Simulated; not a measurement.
How settings move the results for GdCu

```xyz
2
Lattice="3.5020 0.0000 0.0000 0.0000 3.5020 0.0000 0.0000 0.0000 3.5020" Properties=species:S:1:pos:R:3 pbc="T T T"
Gd    1.7510    1.7510    1.7510
Cu    0.0000    0.0000    0.0000
```

Atom numbers follow the list: Gd1, Cu2.

The cell is COD entry 2310294, as deposited and not checked against the literature; nothing was relaxed.

Where the f shell is localised, expect the real compound to differ from this run without U.

The magnetic state is the one reached from the start moments; no search over orders was made, so it needn't be the ground state.

Spin–orbit coupling is left out, though it moves levels of the heavy atoms by tenths of an eV or more.

Method: DFT, PBE, all-electron LAPW, scalar-relativistic.

The runs use a Γ-centred 9×9×9 k mesh, Fermi–Dirac smearing of 0.05 eV, basis error target 0.25 meV/atom, spin-polarised from start moments Gd1 7 μB. One setting is then changed at a time.

```csv
basis error target (meV/atom),free energy less the base's (meV/atom),P (GPa),moment (μB),cutoff chosen (eV)
0.25 (base),0.0,0.51,7.064,250
3,0.5,0.52,7.064,189
10,?,0.53,7.064,162
30,?,0.57,7.064,138
0.1,0.0,0.51,7.064,274
```

Question: Fill in "free energy less the base's (meV/atom)" for the row "10".

Answer: 1.7.

Question: Fill in "free energy less the base's (meV/atom)" for the row "30".

Answer: 5.5.

Timing: 5 timed runs behind this (inputs of 2 atoms) took 21 to 72 s of wall time each (median 35 s), on one thread (processor not recorded). The program was a development build.
